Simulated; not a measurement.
Crystal: GaP.

```xyz
4
Lattice="3.8417 0.0000 0.0000 -1.9209 3.3270 0.0000 0.0000 0.0000 6.3329" Properties=species:S:1:pos:R:3 pbc="T T T"
Ga    0.0000    2.2180    0.0003
Ga    1.9209    1.1090    3.1668
P     0.0000    2.2180    2.3682
P     1.9209    1.1090    5.5346
```

Measurements of this composition are mostly on another form, of space group No. 216.

- Program: an electronic-structure code
- Task: single point
- Functional: PBE
- Potentials or basis: built-in PAW
- Cutoff: 420 eV (not typed: the program's choice for these potentials)
- k mesh: 8 × 8 × 4
- Occupations: fermi-dirac, width 0.05 eV
- Spin: no spin polarisation

On this cell: pressure 2.5 GPa; largest force 0.003 eV/Å; band gap on the k mesh 1.37 eV, direct.

The same run follows on a disturbed copy (atoms moved at random, drawn with an rms of 0.05 Å):

```
Ga P
1.0
     3.84172    0.00000    0.00000
    -1.92086    3.32703    0.00000
     0.00000    0.00000    6.33293
Ga P
2 2
Direct
  0.34568 0.68471 0.00722
  0.67658 0.33581 0.49551
  0.33969 0.66649 0.37193
  0.67119 0.33124 0.87401
```

**Question.** What changes?

**Answer.** The energy moves by +11.6 meV/atom; pressure 2.7 GPa; largest force 0.950 eV/Å; band gap on the k mesh 1.25 eV, direct.

Forces in eV/Å, atoms in the order of the input:
```
Ga   0.062 -0.651 -0.688
Ga  -0.086 -0.114  0.380
P    0.079  0.114  0.361
P   -0.055  0.652 -0.053
```

Stress tensor (GPa, compression positive):
```
 1.67  0.19 -0.01
 0.19  3.07 -0.87
-0.01 -0.87  3.21
```

A k mesh can miss the band edges.

Time and hardware: of two timed runs behind this (PBE single point; inputs of 4 atoms), the shorter needed 9.1 s of wall time and the longer 19 s, on one thread of Intel Xeon at 2.3 GHz. Launch command: `dft run input.yaml --threads 1 --pin off --max-ram 3584MiB --backend cpu --events-out ev --progress --plain --runs-dir out`. The hosts were shared with other jobs. The program was a development build.
